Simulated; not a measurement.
Exchange couplings of NiPt (P4/mmm)

```
Ni Pt
1.0
     2.70994    0.00000    0.00000
     0.00000    2.70994    0.00000
     0.00000    0.00000    3.57832
Ni Pt
1 1
Direct
  0.50000 0.50000 0.50000
  0.00000 0.00000 0.00000
```

The geometry is a structure from the Materials Project, held fixed and not relaxed.

Settings: PBE, 12×12×7 k mesh, Fermi–Dirac smearing of 0.1 eV. AE-PAW is all-electron PAW on datasets made for the crystal. Site moments are integrated in spheres about the atoms. Start moments (μB): Ni1 0.7, Pt2 0.3.

Site moments (μB): Ni1 0.68, Pt2 0.30. Cell moment 0.95 μB.

Couplings come from the force theorem (directions of the magnetic atoms constrained, all else relaxed) on a 12×12×7 mesh, with E = −Σ J e_i·e_j over ordered pairs of unit vectors, so positive J favours parallel moments.

```csv
pair,count,J AE-PAW (meV),"J, frozen-core files (meV)"
Ni1–Ni at 2.71 Å,4,+3.44,+3.43
Ni1–Ni at 3.58 Å,2,+0.16,+0.14
Ni1–Ni at 3.83 Å,4,+0.81,+0.77
Ni1–Ni at 4.49 Å,8,+0.84,+0.82
Ni1–Ni at 5.24 Å,8,+0.54,+0.53
Ni1–Ni at 5.42 Å,4,+1.62,+1.59
Ni1–Ni at 6.06 Å,8,-0.08,-0.09
Ni1–Ni at 6.49 Å,8,+0.08,+0.07
```

What ordering temperature follows for classical moments?

280 K in mean field, and 233 K by Tyablikov's decoupling, from all shells, not only those listed. Mean field overestimates it as a rule, and the couplings show only that this order is stable against small turns, not that no other order lies lower.

The couplings come from one mesh, and their convergence in k wasn't tested.

The runs typed with the search for lower states off end where their start leads. Spin–orbit coupling is left out although heavy atoms are present. The program couldn't verify every level among the many empty bands that the force theorem sums over. These are results for the start and cell typed. The real compound can order otherwise, in a larger cell, or not at all, since semilocal functionals at zero temperature often overstate magnetism.

Of two timed runs behind this (inputs of 2 atoms), the shorter needed 67 s of wall time and the longer 84 s, on 2 threads of Intel Xeon at 2.6 GHz (Ice Lake). Launch command: `dft run input.yaml --threads 2 --pin off --max-ram 5120MiB --backend cpu --events-out ev --progress --plain --runs-dir out`. The hosts were shared, so the times are rough. The program was a development build.
